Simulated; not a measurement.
# NbRh (P4/mmm): a series of runs

The runs below take NbRh through band structure, with PBEsol.

All numbers are computed with an electronic-structure code; they aren't measurements. Logs are shortened: lines on timing, memory, paths and dates and some standing lists are left out, and cuts for length are marked.

### 1 Starting point

It takes space group P4/mmm (No. 123, tetragonal). The conventional cell has a = 2.842 Å, b = 2.842 Å, c = 3.657 Å, α = 90.00°, β = 90.00°, γ = 90.00°. Rh (site symmetry 4/mmm) has 8 Nb at 2.72 Å and 4 Rh at 2.84 Å as nearest neighbours. Nb (site symmetry 4/mmm) is surrounded by 8 Rh at 2.72 Å and 4 Nb at 2.84 Å.

### 2 Band structure, PBEsol, 14.77 Å³/atom

input.yaml

```yaml
crystal:
  lattice:
    - [2.842, 0.0, 0.0]
    - [0.0, 2.842, 0.0]
    - [0.0, 0.0, 3.65664]
  atoms:
    - { symbol: Rh, position: [0.5, 0.5, 0.5] }
    - { symbol: Nb, position: [0.0, 0.0, 0.0] }
hamiltonian:
  xc: pbesol
  pseudopotentials: { kind: paw }
kpoints:
  mp_grid: { grid: [8, 8, 6] }
  band_path:
    path:
      - [[0.0, 0.0, 0.0], [0.0, 0.5, 0.0], [0.5, 0.5, 0.0], [0.0, 0.0, 0.0], [0.0, 0.0, 0.5], [0.0, 0.5, 0.5], [0.5, 0.5, 0.5], [0.0, 0.0, 0.5]]
      - [[0.0, 0.5, 0.0], [0.0, 0.5, 0.5]]
      - [[0.5, 0.5, 0.0], [0.5, 0.5, 0.5]]
    npoints: 14
scf:
  occupations: { method: fermi_dirac, width: 0.05 }
  n_extra_bands: 6
output:
  forces: true
  stress: true
  eigenvalues: true
  fatbands: true
```

Potentials or basis: built-in PAW.

The run is started by

```
dft run input.yaml --threads 2 --pin off --max-ram 5632MiB --backend cpu --events-out ev --progress --plain --runs-dir out
```

Log:

```text
Warning: RAYON_NUM_THREADS=2 ignored (pool sized by the plan → 2); use --threads N
scf.n_extra_bands = 6 over 15 filled bands (N_el = 30.0): the run solves 21 bands
Engine: dft, aarch64-unknown-linux-gnu
Pseudopotentials: kind: paw
Pseudopotential: Rh, paw, valence charge 17, recommended cutoff 420 eV (normal), Rh.paw
Pseudopotential: Nb, paw, valence charge 13, recommended cutoff 420 eV (normal), Nb.paw
Functional definition: PBEsol
  exchange = pbesol_x
  correlation = pbesol_c
Crystal: 2 atoms, lattice volume = 29.535 Å³
Basis set: ecut = 420 eV, 577 PW (Γ), exchange–correlation on 40×40×50 points (8 copies of the dense FFT grid, shifted against one another)
Bands: 21, of which v1, the nominal top of the filled ones, is band 15 counted from 1 (14 counted from 0)
Symmetry: 16 space group operations
Space group: P4/mmm (ITA 123), of the structure as read, at distance tolerance 3.1e-5 Å
k-points: 60 of 384
Non-local potential: Rh, projectors of the file, l = 0: 3, l = 1: 2, l = 2: 2, l = 3: 1
Non-local potential: Nb, projectors of the file, l = 0: 3, l = 1: 2, l = 2: 2, l = 3: 1
PAW form: soft (Blöchl's): semilocal exchange-correlation on the pseudo side does not see the compensation charge
PAW frozen core: Rh, regenerated for the run's functional, and the local potential with it (the file was generated under x = pbe(κ = 0.804, μ = 0.2195149727645171), c = pbe(β = 0.06672455060314922))
PAW frozen core: Nb, regenerated for the run's functional, and the local potential with it (the file was generated under x = pbe(κ = 0.804, μ = 0.2195149727645171), c = pbe(β = 0.06672455060314922))
PAW one-centre angular grid: Rh, 590 points (default); XC on 64 Gauss nodes
PAW one-centre angular grid: Nb, 590 points (default); XC on 64 Gauss nodes
Initial density: superposition of atomic densities (neutral atoms: chi_scale 0, normalization atom), corrected by the library's trained network
Initial wavefunctions: pseudopotential atomic-orbital guess
Functional: x = pbesol(κ = 0.804, μ = 0.12345679012345678), c = pbesol(β = 0.046)
SCF iter   1: F=—  HF=-10834.995063 eV  |F-HF|=—  |Δ(HF+E_count)|=         —  Δρ=6.55e-3  dr2=7.64e-3  ethr=1.77e-3  ⟨swp⟩=4.7  Hψ=5184  notcnv=0  defer=12
preconditioner: auto → none  [metal: Δε(μ)=0.076 eV  Ē_g=7.813 eV  σ=0.050 eV  W_gap=0.35  n_scr=6 (ndim 8)  ℏωp=25.6 eV  f_vac=0.000  D(μ)=1.61/eV (n_scr^D=18)  sad-step TF]
SCF iter   2: F=—  HF=-10834.994601 eV  |F-HF|=—  |Δ(HF+E_count)|=   4.62e-4  Δρ=3.39e-3  dr2=2.17e-3  ethr=2.55e-5  ⟨swp⟩=2.2  Hψ=2099  notcnv=0  defer=20
SCF iter   3: F=—  HF=-10834.993922 eV  |F-HF|=—  |Δ(HF+E_count)|=   6.79e-4  Δρ=3.95e-4  dr2=4.04e-5  ethr=7.22e-6  ⟨swp⟩=2.0  Hψ=1676  notcnv=0  defer=20
SCF iter   4: F=—  HF=-10834.993938 eV  |F-HF|=—  |Δ(HF+E_count)|=   1.63e-5  Δρ=9.01e-5  dr2=2.48e-6  ethr=1.35e-7  ⟨swp⟩=2.5  Hψ=1991  notcnv=0  defer=20
iter 5 did not close the SCF: its close was put off for the readings that it lacked (scf_convergence_deferred on its scf_iter line)
SCF iter   5: F=-10834.993937 eV  HF=-10834.993937 eV  |F-HF|=1.42e-8  |Δ(HF+E_count)|=   7.10e-7  Δρ=2.10e-5  dr2=4.66e-8  ethr=8.25e-9  ⟨swp⟩=2.1  Hψ=1725  notcnv=0  defer=20
SCF iter   6: F=-10834.993937 eV  HF=-10834.993937 eV  |F-HF|=1.04e-10  |Δ(HF+E_count)|=   1.60e-9  Δρ=2.75e-6  dr2=6.70e-10  ethr=1.55e-10  ⟨swp⟩=4.9  Hψ=4680  notcnv=0
SCF 1 converged in 6 iterations: F = -10834.993937 eV  dr2 = 6.70e-10
NSCF: frozen V_eff on 129 k-points
SCF converged after 6 iterations
Free energy (F): -10834.993937 eV
Harris-Foulkes:  -10834.993937 eV  (|F-HF|=1.04e-10)
Internal energy: -10834.980657 eV  (E = F + TS)
E sigma→0 (E₀):  -10834.987297 eV
Entropy (-TS):   -0.013280 eV (-6.640 meV/atom)
Fermi energy:    21.669128 eV
--- Per-component energies (eV) ---
  E_band       = -123.778070
  E_kinetic    = 973.583712
  E_local      = -2294.914084  (includes V_loc(G=0)·N_el)
  E_nonlocal   = 477.204386
  E_hartree    = 797.452275
  E_xc         = -397.509377
  E_vxc        = -493.667784  (∫ρ·V_xc dr)
  E_paw        = -6541.722225  (= ΣΔE_a)
  E_vpaw       = -380.889065  (= ΣTr[D̂ρ^β])
  E_aug_tail   = 0.000838  (compensation charges beyond the density's cutoff)
  E_ewald      = -3849.541091
  E_core_change = 0.464909  (= ΣΔE_core)
  E_smearing   = -0.013280  (= −TS)
  E_closure    = -0.000000  (closes the sum)
  Σ components = -10834.993937   (vs F -10834.993937, Δ=0.00e0)
--- Forces (eV/Å), atoms counted from 1 ---
  atom   1  Rh     0.00000000    -0.00000000     0.00000000
  atom   2  Nb    -0.00000000     0.00000000     0.00000000
  max |Σ_I F_I| component: 1.87e-29 eV/Å
--- Stress (GPa, compression-positive) ---
        6.528320       0.000000       0.000000
        0.000000       6.528320       0.000000
        0.000000       0.000000      18.483687
  P = ⅓ Tr σ = 10.5134 GPa (105.134 kbar)
--- Band table (eV; the first three rows and the last of 60) ---
  k-point 0: bands = ["-56.9579", "-33.0940", "-24.9461", "-24.7605", "-24.7605", "-9.2121", "-8.6841", "-8.6841", "14.2509", "15.6889", "16.1451", "19.0390", "19.0390", "20.5829", "20.8735", "23.0440", "25.9551", "25.9551", "26.0896", "26.8187", "33.3858"]
  k-point 1: bands = ["-56.9577", "-33.0956", "-24.9424", "-24.7599", "-24.7599", "-9.2501", "-8.6867", "-8.6867", "14.6984", "15.9733", "16.3303", "19.1916", "19.1916", "20.4800", "20.6386", "22.6226", "25.2144", "25.2144", "25.7963", "25.9628", "34.6188"]
  k-point 2: bands = ["-56.9573", "-33.0988", "-24.9349", "-24.7587", "-24.7587", "-9.3254", "-8.6920", "-8.6920", "15.8383", "16.6640", "16.8189", "19.5695", "19.5695", "19.6093", "20.7564", "21.3697", "23.9552", "23.9552", "24.1242", "25.7064", "37.3081"]
  k-point 59: bands = ["-56.9193", "-32.8591", "-24.9647", "-24.9647", "-24.9046", "-9.5710", "-9.5710", "-9.1158", "17.3220", "18.0007", "18.2272", "18.2272", "19.4438", "19.4438", "20.2632", "21.9451", "24.6237", "27.6764", "30.1822", "32.3070", "32.3070"]
```

Wall time 3 s (2 threads of Arm Neoverse V1, shared host); peak memory 0.31 GiB.

Results:

```yaml
Free_energy: -10834.9939 eV
Pressure: 10.5 GPa
Band_gap_on_the_k_mesh: none (metal or under the smearing width)
```

Caveat: the PAW data sets come from PBE, with cores solved anew for the run's functional, which leaves a small shift of forces and pressure.

### 3 Band structure, PBEsol, 15.07 Å³/atom

input.yaml: that of step 2 with these lines changed.

```diff
@@ -4,3 +4,3 @@
     - [0.0, 2.842, 0.0]
-    - [0.0, 0.0, 3.65664]
+    - [0.0, 0.0, 3.73282]
   atoms:
@@ -26,2 +26,2 @@
   eigenvalues: true
-  fatbands: true
+  fatbands: false
```

Potentials or basis: built-in PAW.

The run is started by

```
dft run input.yaml --threads 2 --pin off --max-ram 5632MiB --backend cpu --events-out ev --progress --plain --runs-dir out
```

Wall time 2.4 s (2 threads of Arm Neoverse V1, shared host); peak memory 0.31 GiB.

Results (log left out):

- Free energy: -10835.0451 eV
- Pressure: 4.4 GPa
- Band gap on the k mesh: none (metal or under the smearing width)

Caveat: the PAW data sets come from PBE, with cores solved anew for the run's functional, which leaves a small shift of forces and pressure.
